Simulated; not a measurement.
Before relaxation, 1 NF3 a cell, tilted, over a bridge S-S site (WS$_{2}$, R3m (No. 160), (0 0 1) face):

```yaml
crystal:
  lattice:
    - [6.31441, 0.00000, 0.00000]
    - [-3.15720, 5.46844, 0.00000]
    - [0.00000, 0.00000, 22.71837]
  atoms:
    - { symbol: S, position: [0.66667, 0.33333, 0.35214] }
    - { symbol: S, position: [0.66667, 0.83333, 0.35214] }
    - { symbol: S, position: [0.16667, 0.33333, 0.35214] }
    - { symbol: S, position: [0.16667, 0.83333, 0.35214] }
    - { symbol: W, position: [0.33333, 0.16667, 0.42155] }
    - { symbol: W, position: [0.33333, 0.66667, 0.42155] }
    - { symbol: W, position: [0.83333, 0.16667, 0.42155] }
    - { symbol: W, position: [0.83333, 0.66667, 0.42155] }
    - { symbol: S, position: [0.66667, 0.33333, 0.49097] }
    - { symbol: S, position: [0.66667, 0.83333, 0.49097] }
    - { symbol: S, position: [0.16667, 0.33333, 0.49097] }
    - { symbol: S, position: [0.16667, 0.83333, 0.49097] }
    - { symbol: F, position: [0.41667, 0.83333, 0.59133] }
    - { symbol: N, position: [0.59198, 0.84602, 0.62765] }
    - { symbol: F, position: [0.78242, 0.88426, 0.59327] }
    - { symbol: F, position: [0.66850, 0.04961, 0.66057] }
```

All numbers below come from DFT PBE+D3(BJ), scalar-relativistic, plane waves, PAW. Settings: cutoff 420 eV, Γ-centred mesh 3×3×1 on the computed 16-atom cell, Gaussian smearing of 0.05 eV; no spin polarisation. The cell repeats along c with a dipole correction in the vacuum.

Atoms 1, 2, 3, 4 (counted from 1) are held. The cell is fixed. Force threshold 0.04 eV/Å.

```
step E − E_final (eV) largest force (eV/Å)
   1             0.923                 3.720
   2             0.356                 0.765
   3             0.184                 0.303
   4             0.096                 0.154
   5             0.048                 0.087
   6             0.027                 0.024
   7             0.027                 0.024
   8             0.029                 0.463
   9             0.024                 0.122
  10             0.022                 0.158
  11             0.020                 0.222
  12             0.015                 0.065
  13             0.016                 0.444
  14             0.012                 0.030
  15             0.010                 0.092
  16             0.008                 0.224
  17             0.005                 0.205
  18             0.002                 0.174
  19             0.001                 0.143
  20             0.000                 0.076
  21             0.000                 0.012
  22             0.000                 0.012
```

Q: What is the final structure?

A:
```yaml
crystal:
  lattice:
    - [6.31441, 0.00000, 0.00000]
    - [-3.15720, 5.46844, 0.00000]
    - [0.00000, 0.00000, 22.71837]
  atoms:
    - { symbol: S, position: [0.66667, 0.33333, 0.35214] }
    - { symbol: S, position: [0.66667, 0.83333, 0.35214] }
    - { symbol: S, position: [0.16667, 0.33333, 0.35214] }
    - { symbol: S, position: [0.16667, 0.83333, 0.35214] }
    - { symbol: W, position: [0.33332, 0.16666, 0.42159] }
    - { symbol: W, position: [0.33324, 0.66667, 0.42156] }
    - { symbol: W, position: [0.83334, 0.16676, 0.42156] }
    - { symbol: W, position: [0.83342, 0.66664, 0.42150] }
    - { symbol: S, position: [0.66677, 0.33361, 0.49097] }
    - { symbol: S, position: [0.66682, 0.83322, 0.49079] }
    - { symbol: S, position: [0.16660, 0.33335, 0.49103] }
    - { symbol: S, position: [0.16647, 0.83327, 0.49101] }
    - { symbol: F, position: [0.38983, 0.74484, 0.63249] }
    - { symbol: N, position: [0.60714, 0.89684, 0.66267] }
    - { symbol: F, position: [0.75621, 0.80306, 0.64496] }
    - { symbol: F, position: [0.70290, 0.11290, 0.62980] }
```

The end is the local minimum or symmetric point that this start leads to.

Spin–orbit coupling is left out, which can shift energies with elements as heavy as these.

The reference crystal is a form of WS2, which isn't its usual structure.

Cost: 1 run of about 12 core-minutes, on Arm Neoverse V2 (shared hosts).